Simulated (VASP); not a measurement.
Nb4N3 under changes of volume

One of the cells (12.452 Å³/atom); the others are scaled copies at fixed shape and fractional positions:

```xyz
7
Lattice="-2.2293 2.2293 4.3848 2.2293 -2.2293 4.3848 2.2293 2.2293 -4.3848" Properties=species:S:1:pos:R:3 pbc="T T T"
Nb    0.0000    2.2293    0.0000
Nb    0.0000    0.0000    2.2264
Nb    0.0000    0.0000    6.5431
Nb    2.2293    0.0000    0.0000
N     0.0000    0.0000    0.0000
N     0.0000    2.2293    2.1924
N     2.2293    0.0000    2.1924
```

The cell comes from a database or a generator and needn't be the stable form of this composition.

- Program: VASP 6.6.1
- Functional: PBE
- Potentials or basis: VASP PAW PBE potentials, release 64 (Nb_sv, N)
- Cutoff: 520 eV
- k mesh: 9 × 9 × 9
- Occupations: fermi-dirac, width 0.05 eV
- Spin: no spin polarisation

| volume (Å³/atom) | energy over the lowest point (meV/atom) | pressure (GPa) | largest force (eV/Å) |
| --- | --- | --- | --- |
| 11.475 | 19.65 | 13.1 | 0.182 |
| 11.719 | 4.85 | 6.2 | 0.107 |
| 11.964 | 0.00 | 0.0 | 0.038 |
| 12.452 | ? | ? | ? |
| 12.696 | 35.36 | -14.9 | 0.136 |
| 12.940 | 61.01 | -18.9 | 0.185 |

What does the run at 12.452 Å³/atom give?

Energy over the lowest point 16.13 meV/atom; pressure -10.5 GPa; largest force 0.083 eV/Å.

Worked out: A Birch-Murnaghan fit of order 3 (a polynomial in V^(-2/3)) to the other rows has its minimum at 11.97 Å³/atom with B0 = V·E''(V) = 286 GPa and B' = 4.4 at fixed shape and positions, which overstates the stiffness. It gives 16.14 meV/atom at 12.452 Å³/atom, against the run's 16.13, and -dE/dV = -10.4 GPa, against -10.5.

Energies are extrapolated to zero smearing.

Run times: 6 timed runs behind this (PBE equation of state; inputs of 7 atoms) took 4.2 to 7 min of wall time each (median 5.5 min), on one MPI rank of Intel Xeon 6975P-C (Granite Rapids). Launch command: `mpirun -np 1 vasp_std > vasp.out`. The hosts were shared, so the times are rough.
